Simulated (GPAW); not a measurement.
Wanted: an ASE script for a GPAW 26.7.0 run.

| Quantity | Value |
| --- | --- |
| Task | relaxation of cell and atoms |
| Functional | PBEsol |
| Potentials or basis | PAW data sets generated in the run's folder for this functional |
| Cutoff | 600 eV |
| Basis | pw |
| k mesh | 12 × 12 × 12 |
| Occupations | fermi-dirac, width 0.05 eV |
| Spin | no spin polarisation |
| Maxiter | 150 |
| Optimizer | BFGS |
| Fmax | 0.02 eV/Å |
| Max steps | 60 |
| Convergence | density=1e-05 forces=0.0001 |

The system is Mo.

```
CELL_PARAMETERS angstrom
-1.58381 1.58381 1.58381
1.58381 -1.58381 1.58381
1.58381 1.58381 -1.58381
ATOMIC_POSITIONS crystal
Mo 0.00000 0.00000 0.00000
```

These files were run (other wordings do the same):

run.py

```python
from ase import Atoms
from ase.filters import FrechetCellFilter
from ase.io import write
from ase.optimize import BFGS
from gpaw import GPAW, PW, setup_paths

setup_paths.insert(0, '.')

atoms = Atoms(['Mo'],
              cell=[[-1.5838089719, 1.5838089719, 1.5838089719],
                    [1.5838089719, -1.5838089719, 1.5838089719],
                    [1.5838089719, 1.5838089719, -1.5838089719]],
              scaled_positions=[[0.0, 0.0, 0.0]],
              pbc=True)

calc = GPAW(mode=PW(600),
            xc='PBEsol',
            kpts={'size': (12, 12, 12), 'gamma': True},
            occupations={'name': 'fermi-dirac', 'width': 0.05},
            nbands=16,
            convergence={'density': 1e-05, 'forces': 0.0001},
            maxiter=150,
            txt='gpaw.txt')
atoms.calc = calc
opt = BFGS(FrechetCellFilter(atoms), trajectory='relax.traj', logfile='-')
done = opt.run(fmax=0.02, steps=60)
calc.write('gs.gpw')
write('result.traj', atoms)
print('Converged:', done)
print('Cell:', atoms.cell.cellpar().round(4))
print('Volume:', round(atoms.get_volume(), 4))
print(atoms.get_scaled_positions().round(5))
```

Potentials or basis: PAW data sets generated in the run's folder for this functional, pw.

The run is started by

```bash
$ gpaw-setup -f PBEsol Mo
$ OMP_NUM_THREADS=1 python run.py
```

Results of the run:

| Quantity | Value |
| --- | --- |
| Relaxed volume | 15.29 Å³/atom |
| Relaxed cell | a = 2.708 Å, b = 2.708 Å, c = 2.708 Å, α = 109.47°, β = 109.47°, γ = 109.47° |
| Space group after relaxing (to 0.05 Å) | Im-3m (No. 229) |
| Energy gained by relaxing | 19.1 meV/atom |
| Ionic steps | 3 |
| Pressure after relaxing | 0.0 GPa |
| Band gap on the k mesh | none (metal or under the smearing width) |

Caveat: the real-space grid changes only in steps as the cell moves.

Run time: 25 s on 1 thread of Arm Neoverse V2 (shared host), peak memory 0.17 GiB.
